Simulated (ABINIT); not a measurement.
Crystal: Ag2S.

```
CELL_PARAMETERS angstrom
0.00000 3.12399 3.12399
3.12399 0.00000 3.12399
3.12399 3.12399 0.00000
ATOMIC_POSITIONS crystal
Ag 0.25000 0.25000 0.25000
Ag 0.75000 0.75000 0.75000
S 0.00000 0.00000 0.00000
```

The cell is a database's computed one.

Base run:

| Item | Value |
| --- | --- |
| Program | ABINIT 10.8.3 (patched build) |
| Functional | PBEsol |
| Potentials or basis | JTH PAW PBE v2.0 |
| Cutoff | 544 eV |
| k mesh | 7 × 7 × 7 |
| Occupations | fermi-dirac, width 0.05 eV |
| Spin | no spin polarisation |

Its results: band gap on the k mesh none (metal or under the smearing width); pressure -5.1 GPa.

**Question.** After a change of settings the same cell gave: band gap on the k mesh none (metal or under the smearing width); pressure 0.1 GPa. Which change was it?
A. functional from PBEsol to BP86
B. k mesh from 7 × 7 × 7 to 4 × 4 × 4
C. functional from PBEsol to WC
D. functional from PBEsol to SOGGA

**Answer.** A.

Caveats: the PAW data sets were made with another functional, which shifts forces and pressure a little.

Timing: 9 timed runs behind this (inputs of 3 atoms) took 13 s to 2.1 min of wall time each (median 1.7 min), on one thread of Arm Neoverse V1. Of these: PBE single point, 13 s; WC band structure, 82 s; SOGGA band structure, 1.7 min; BP86 band structure, 2.1 min. Each time covers all that its run computed. The hosts were shared, so the times are rough.
